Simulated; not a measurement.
**MgBr2: field gradients at two levels of theory**

Cell: a computed structure from the Materials Project (it need not be an observed phase), ions relaxed with PBE at fixed cell.

```
Mg Br
1.0
     3.85747    0.00000    0.00000
    -1.92873    3.34067    0.00000
     0.00000    0.00000    6.40192
Mg Br
1 2
Direct
  0.00000 0.00000 0.00000
  0.33333 0.66667 0.23490
  0.66667 0.33333 0.76510
```

Sites (sets of like atoms) are named by element and the number of their first atom in this list.

First run. Method: Kohn–Sham DFT, PBE, plane waves and PAW, scalar-relativistic, 420 eV cutoff, Γ-centred 10×10×5 k-points, Fermi–Dirac smearing 0.01 eV.

| site | atom | V_zz (10²¹ V/m²) | η |
| --- | --- | --- | --- |
| Mg | 1 | 0.15 | 0.00 |
| Br | 2 | -3.69 | 0.00 |

Second run. The same atoms and settings, except that the functional is r2SCAN and the cutoff is 500 eV.

(1) What does the second run give?

## Answers

(1) 

```
site  atom   V_zz     η  change of V_zz
  Mg     1   0.13  0.00           -0.02
  Br     2  -3.47  0.00           +0.22
```

The largest change of V_zz is on Br, from -3.69 to -3.47. In per cent, |V_zz| changes by -6 on Br (all sites that start above 0.5).

Timing: two timed runs behind this (inputs of 3 atoms) took 12 s of wall time each, on one thread of Arm Neoverse V2. Launch command: `dft run input.yaml --threads 1 --pin off --max-ram 3072MiB --backend cpu --events-out ev --progress --plain --runs-dir out`. The hosts were shared, and the program was a development build.
